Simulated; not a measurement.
# YTe (P1): convergence with dr2 threshold

Aim: find how far dr2 threshold must go before the results for YTe settle, at LDA. This setting moves, with any that are tied to it; all else stays.

Program: an electronic-structure code. These are calculated values, not measurements. Logs are shortened: lines on timing, memory, paths and dates and some standing lists are left out, and cuts for length are marked.

## 1. The cell of the first run

The typed cell holds 2 atoms: a = 4.299 Å, b = 4.299 Å, c = 4.299 Å, α = 60.00°, β = 60.00°, γ = 60.00°.

The cell isn't the ideal one: atoms moved at random, drawn with an rms of 0.05 Å.

## 2. With dr2 threshold 0.001

input.yaml reads:

```yaml
crystal:
  lattice:
    - [0.0, 3.04, 3.04]
    - [3.04, 0.0, 3.04]
    - [3.04, 3.04, 0.0]
  atoms:
    - { symbol: Te, position: [0.013979, -0.003797, -0.015872] }
    - { symbol: "Y", position: [0.490018, 0.499889, 0.511607] }
kpoints:
  mp_grid: { grid: [5, 5, 5] }
scf:
  occupations: { method: fermi_dirac, width: 0.05 }
  convergence: { dr2_threshold: 0.001 }
hamiltonian:
  xc: lda
  pseudopotentials: { kind: all_electron, lapw: { basis_error: 0.001 } }
output:
  forces: true
  stress: true
  eigenvalues: true
```

Potentials or basis: all-electron LAPW, scalar-relativistic.

Started as:

```console
$ dft run input.yaml --threads 1 --pin off --max-ram 3072MiB --backend cpu --events-out ev --progress --plain --runs-dir out
```

Run time: 26 s. Hardware: 1 thread of Arm Neoverse V1, shared host; peak memory 0.33 GiB.

Results:

| Item | Value |
| --- | --- |
| Free energy | -276750.9228 eV |
| Pressure | -1.3 GPa |
| Largest force | 0.673 eV/Å |
| Band gap on the k mesh | none (metal or under the smearing width) |

## 3. With dr2 threshold 0.0001

Changes to input.yaml since step 2:

```diff
@@ -12,3 +12,3 @@
   occupations: { method: fermi_dirac, width: 0.05 }
-  convergence: { dr2_threshold: 0.001 }
+  convergence: { dr2_threshold: 0.0001 }
 hamiltonian:
```

Potentials or basis: all-electron LAPW, scalar-relativistic.

Started as:

```console
$ dft run input.yaml --threads 1 --pin off --max-ram 3072MiB --backend cpu --events-out ev --progress --plain --runs-dir out
```

Run time: 26 s. Hardware: 1 thread of Arm Neoverse V1, shared host; peak memory 0.33 GiB.

What came out:

- Free energy: -276750.9228 eV
- Pressure: -1.3 GPa
- Largest force: 0.673 eV/Å
- Band gap on the k mesh: none (metal or under the smearing width)

## 4. With dr2 threshold 1e-05

Changes to input.yaml since step 3:

```diff
@@ -12,3 +12,3 @@
   occupations: { method: fermi_dirac, width: 0.05 }
-  convergence: { dr2_threshold: 0.0001 }
+  convergence: { dr2_threshold: 1.0e-05 }
 hamiltonian:
```

Started as:

```console
$ dft run input.yaml --threads 1 --pin off --max-ram 3072MiB --backend cpu --events-out ev --progress --plain --runs-dir out
```

Run time: 29 s. Hardware: 1 thread of Arm Neoverse V1, shared host; peak memory 0.33 GiB.

What came out:

* Free energy: -276750.9228 eV
* Pressure: -1.3 GPa
* Largest force: 0.673 eV/Å
* Band gap on the k mesh: none (metal or under the smearing width)

## 5. With dr2 threshold 1e-06

Changes to input.yaml since step 4:

```diff
@@ -12,3 +12,3 @@
   occupations: { method: fermi_dirac, width: 0.05 }
-  convergence: { dr2_threshold: 1.0e-05 }
+  convergence: { dr2_threshold: 1.0e-06 }
 hamiltonian:
```

Started as:

```console
$ dft run input.yaml --threads 1 --pin off --max-ram 3072MiB --backend cpu --events-out ev --progress --plain --runs-dir out
```

It took 31 s on 1 thread of Arm Neoverse V1, shared host; peak memory 0.33 GiB.

Results:

```
Free energy            : -276750.9228 eV
Pressure               : -1.3 GPa
Largest force          : 0.672 eV/Å
Band gap on the k mesh : none (metal or under the smearing width)
```

## 6. With dr2 threshold 1e-07

Changes to input.yaml since step 5:

```diff
@@ -12,3 +12,3 @@
   occupations: { method: fermi_dirac, width: 0.05 }
-  convergence: { dr2_threshold: 1.0e-06 }
+  convergence: { dr2_threshold: 1.0e-07 }
 hamiltonian:
```

Potentials or basis: all-electron LAPW, scalar-relativistic.

Started as:

```console
$ dft run input.yaml --threads 1 --pin off --max-ram 3072MiB --backend cpu --events-out ev --progress --plain --runs-dir out
```

Wall time 33 s (1 thread of Arm Neoverse V1, shared host); peak memory 0.34 GiB.

What came out:

```yaml
Free_energy: -276750.9228 eV
Pressure: -1.3 GPa
Largest_force: 0.672 eV/Å
Band_gap_on_the_k_mesh: none (metal or under the smearing width)
```

## 7. With dr2 threshold 1e-08

Changes to input.yaml since step 6:

```diff
@@ -12,3 +12,3 @@
   occupations: { method: fermi_dirac, width: 0.05 }
-  convergence: { dr2_threshold: 1.0e-07 }
+  convergence: { dr2_threshold: 1.0e-08 }
 hamiltonian:
```

Started as:

```console
$ dft run input.yaml --threads 1 --pin off --max-ram 3072MiB --backend cpu --events-out ev --progress --plain --runs-dir out
```

It took 35 s on 1 thread of Arm Neoverse V1, shared host; peak memory 0.34 GiB.

It converged, with:

- Free energy: -276750.9228 eV
- Pressure: -1.3 GPa
- Largest force: 0.672 eV/Å
- Band gap on the k mesh: none (metal or under the smearing width)

## 8. With dr2 threshold 1e-10

Changes to input.yaml since step 7:

```diff
@@ -12,3 +12,3 @@
   occupations: { method: fermi_dirac, width: 0.05 }
-  convergence: { dr2_threshold: 1.0e-08 }
+  convergence: { dr2_threshold: 1.0e-10 }
 hamiltonian:
```

Potentials or basis: all-electron LAPW, scalar-relativistic.

Started as:

```console
$ dft run input.yaml --threads 1 --pin off --max-ram 3072MiB --backend cpu --events-out ev --progress --plain --runs-dir out
```

The program printed:

```text
Warning: RAYON_NUM_THREADS=1 ignored (pool sized by the plan → 1); use --threads N
LAPW: plane waves up to 7.261 Å⁻¹, error target 1.0e-3 eV per atom; small_component_spin mean_spin; Y in spheres of 1.430 Å, 27 of its electrons in bands, Dirac shells []; Te in spheres of 1.516 Å, 24 of its electrons in bands, Dirac shells [] (how accurate: hamiltonian.pseudopotentials.lapw.basis_error, Limitations)
Engine: dft, aarch64-unknown-linux-gnu
Pseudopotentials: kind: all_electron
Pseudopotential: Te, LAPW, valence charge 24, lapw/all_electron/scalar/gaussian/Te, Koelling and Harmon's equation, gaussian nucleus
Pseudopotential: Y, LAPW, valence charge 27, lapw/all_electron/scalar/gaussian/Y, Koelling and Harmon's equation, gaussian nucleus
Functional definition: SPW92
  exchange = slater_x
  correlation = pw_c
Crystal: 2 atoms, lattice volume = 56.189 Å³
Basis set: ecut = 200.8513755640982 eV, 339 PW (Γ), exchange–correlation at level 2
Bands: 31, of which v1, the nominal top of the filled ones, is band 26 counted from 1 (25 counted from 0)
Symmetry: 1 space group operations
Space group: P1 (ITA 1), of the structure as read, at distance tolerance 3.8e-5 Å
k-points: 63 of 125 (time reversal used)
Non-local potential: Te, projectors of the file, none
Non-local potential: Y, projectors of the file, none
Initial density: superposition of atomic densities (chi_scale 0.1, normalization cell, long waves kept (reshape's long-wave potential 0.00 eV rms))
Initial wavefunctions: plane waves of lowest kinetic energy (no species holds an atomic orbital)
Functional: x = slater, c = lda
iter 1 solved again at ethr=3.12e-4 eV; its pass at ethr=1.00e-1 eV (dr2=1.59e-1 eV) is discarded
SCF iter   1: F=—  HF=-276750.967458 eV  |F-HF|=—  |Δ(HF+E_count)|=         —  Δρ=1.17e-2  dr2=1.59e-1  ethr=3.12e-4  ⟨swp⟩=3.0  Hψ=12352  notcnv=0
preconditioner: auto → Kerker (q_TF=auto, 2.685 Å⁻¹)  [metal: Δε(μ)=0.039 eV  Ē_g=8.297 eV  σ=0.050 eV  W_gap=0.19  n_scr=14 (ndim 8)  ℏωp=14.9 eV  f_vac=0.000  D(μ)=1.97/eV (n_scr^D=14)]
SCF iter   2: F=—  HF=-276750.943570 eV  |F-HF|=—  |Δ(HF+E_count)|=   2.39e-2  Δρ=8.83e-3  dr2=9.82e-2  ethr=3.12e-4  ⟨swp⟩=2.0  Hψ=5931  notcnv=0
SCF iter   3: F=—  HF=-276750.926306 eV  |F-HF|=—  |Δ(HF+E_count)|=   1.73e-2  Δρ=3.08e-3  dr2=1.30e-2  ethr=1.92e-4  ⟨swp⟩=2.0  Hψ=6209  notcnv=0
SCF iter   4: F=—  HF=-276750.924051 eV  |F-HF|=—  |Δ(HF+E_count)|=   2.25e-3  Δρ=1.90e-3  dr2=5.38e-3  ethr=2.54e-5  ⟨swp⟩=2.0  Hψ=5918  notcnv=0
iter 5 solved again at ethr=1.43e-7 eV; its pass at ethr=1.05e-5 eV (dr2=7.29e-5 eV) is discarded
SCF iter   5: F=—  HF=-276750.922874 eV  |F-HF|=—  |Δ(HF+E_count)|=   1.18e-3  Δρ=4.07e-4  dr2=7.29e-5  ethr=1.43e-7  ⟨swp⟩=2.0  Hψ=9950  notcnv=0
SCF iter   6: F=—  HF=-276750.922816 eV  |F-HF|=—  |Δ(HF+E_count)|=   5.82e-5  Δρ=2.19e-4  dr2=3.97e-5  ethr=1.43e-7  ⟨swp⟩=2.0  Hψ=5924  notcnv=0
SCF iter   7: F=—  HF=-276750.922811 eV  |F-HF|=—  |Δ(HF+E_count)|=   5.37e-6  Δρ=9.42e-5  dr2=5.69e-6  ethr=7.79e-8  ⟨swp⟩=2.0  Hψ=5920  notcnv=0
SCF iter   8: F=—  HF=-276750.922810 eV  |F-HF|=—  |Δ(HF+E_count)|=   3.07e-7  Δρ=1.31e-5  dr2=1.21e-7  ethr=1.12e-8  ⟨swp⟩=2.0  Hψ=5920  notcnv=0
SCF iter   9: F=—  HF=-276750.922810 eV  |F-HF|=—  |Δ(HF+E_count)|=   5.18e-9  Δρ=4.29e-6  dr2=1.73e-8  ethr=2.38e-10  ⟨swp⟩=2.0  Hψ=5920  notcnv=0
SCF iter  10: F=—  HF=-276750.922810 eV  |F-HF|=—  |Δ(HF+E_count)|=   6.40e-9  Δρ=2.19e-6  dr2=5.32e-9  ethr=3.39e-11  ⟨swp⟩=2.0  Hψ=5920  notcnv=0
SCF iter  11: F=—  HF=-276750.922810 eV  |F-HF|=—  |Δ(HF+E_count)|=   1.40e-9  Δρ=6.99e-7  dr2=4.79e-10  ethr=1.04e-11  ⟨swp⟩=2.0  Hψ=5920  notcnv=0
SCF iter  12: F=-276750.922810 eV  HF=-276750.922810 eV  |F-HF|=1.16e-10  |Δ(HF+E_count)|=  5.82e-11  Δρ=3.03e-7  dr2=7.82e-11  ethr=5.82e-12 (applied; sched 1.00e-12)  ⟨swp⟩=2.0  Hψ=5920  notcnv=0
SCF 1 converged in 12 iterations: F = -276750.922810 eV  dr2 = 7.82e-11
SCF converged after 12 iterations
Free energy (F): -276750.922810 eV
Harris-Foulkes:  -276750.922810 eV  (|F-HF|=1.16e-10)
Internal energy: -276750.906736 eV  (E = F + TS)
E sigma→0 (E₀):  -276750.914773 eV
Entropy (-TS):   -0.016074 eV (-8.037 meV/atom)
Fermi energy:    14.317892 eV
--- Per-component energies (eV) ---
  E_band       = -4072.723219
  E_kinetic    = 289908.038090
  E_xc         = -7519.971675
  E_electrostatic = -559138.973152  (all electrons and nuclei)
  E_smearing   = -0.016074  (= −TS)
  E_closure    = 0.000000  (closes the sum)
  E_atoms      = -276739.196159  (free atoms, spherical and without spin; not in F)
  Σ components = -276750.922810   (vs F -276750.922810, Δ=0.00e0)
  Basis errors (estimates in eV, not in F): energy 3.2e-4 per atom: plane waves 3.1e-4 (1.7e-4 summed), levels above the bands 4.5e-47, relativity 4.4e-9, radial functions 1.2e-5, core shells 1.2e-6; eigenvalues (radial functions only) 9.2e-7; not estimated: angular momenta, meshes, grids; target (lapw.basis_error) 1.0e-3; muffin-tin radii Y 1.430 Å, Te 1.516 Å
--- Forces (eV/Å), atoms counted from 1 ---
  atom   1  Te     0.56266112     0.06233239    -0.36256896
  atom   2  Y     -0.56266052    -0.06233233     0.36256857
  max |Σ_I F_I| component: 5.99e-7 eV/Å
--- Stress (GPa, compression-positive) ---
       -0.985172      -0.006572       0.045549
       -0.006572      -1.622901       0.003634
        0.045549       0.003634      -1.369865
  P = ⅓ Tr σ = -1.3260 GPa (-13.260 kbar)
--- Band table (eV; the first three rows and the last of 63) ---
  k-point 0: bands = ["-267.4270", "-267.4268", "-267.4262", "-145.6707", "-132.6736", "-132.6729", "-132.6726", "-132.6722", "-132.6720", "-95.8937", "-95.8930", "-95.8917", "-29.3975", "-23.5279", "-23.5272", "-23.4988", "-23.4980", "-23.4975", "-9.4389", "-9.4372", "-9.4361", "0.8763", "11.9608", "11.9674", "11.9678", "13.9281", "13.9938", "14.0112", "14.5801", "14.6409", "15.6499"]
  k-point 1: bands = ["-267.4270", "-267.4268", "-267.4262", "-145.6707", "-132.6736", "-132.6729", "-132.6726", "-132.6722", "-132.6720", "-95.8937", "-95.8930", "-95.8917", "-29.3951", "-23.5282", "-23.5274", "-23.4985", "-23.4976", "-23.4971", "-9.4911", "-9.4385", "-9.4375", "1.2177", "10.0440", "11.0084", "11.0214", "14.3055", "14.4689", "14.4828", "16.1956", "16.2145", "17.5656"]
  k-point 2: bands = ["-267.4270", "-267.4268", "-267.4262", "-145.6707", "-132.6736", "-132.6729", "-132.6726", "-132.6722", "-132.6720", "-95.8937", "-95.8930", "-95.8917", "-29.3911", "-23.5286", "-23.5279", "-23.4981", "-23.4970", "-23.4965", "-9.5744", "-9.4399", "-9.4389", "1.8784", "8.1457", "10.1479", "10.1559", "15.1399", "15.6344", "15.6444", "17.0480", "18.5517", "18.5722"]
  k-point 62: bands = ["-267.4270", "-267.4268", "-267.4262", "-145.6707", "-132.6736", "-132.6729", "-132.6726", "-132.6722", "-132.6720", "-95.8937", "-95.8930", "-95.8917", "-29.3900", "-23.5284", "-23.5263", "-23.4981", "-23.4967", "-23.4961", "-9.5633", "-9.4780", "-9.4472", "1.9494", "8.3347", "9.8076", "10.1347", "15.1090", "15.6708", "15.7979", "17.1851", "17.7683", "18.3054"]
```

Run time: 40 s. Hardware: 1 thread of Arm Neoverse V1, shared host; peak memory 0.34 GiB.

Results:

```
Free energy            : -276750.9228 eV
Pressure               : -1.3 GPa
Largest force          : 0.672 eV/Å
Band gap on the k mesh : none (metal or under the smearing width)
```

## 9. Result

| dr2 threshold | energy less the tightest run, at zero smearing (meV/atom) | SCF cycles | CPU time (s) | peak memory (GiB) |
| --- | --- | --- | --- | --- |
| 0.001 | 0.00 | 6 | 26 | 0.33 |
| 0.0001 | 0.00 | 6 | 26 | 0.33 |
| 1e-05 | 0.00 | 7 | 29 | 0.33 |
| 1e-06 | 0.00 | 8 | 31 | 0.33 |
| 1e-07 | 0.00 | 9 | 33 | 0.34 |
| 1e-08 | 0.00 | 10 | 35 | 0.34 |
| 1e-10 | 0.00 | 12 | 40 | 0.34 |

Against the tightest run, the energy stays within 1 meV/atom from 0.001 on. The tightest run that finished is the yardstick and may itself not be fully converged.

Caveats: the k mesh is thin for a metal, which can move the energy by tens of meV per atom.
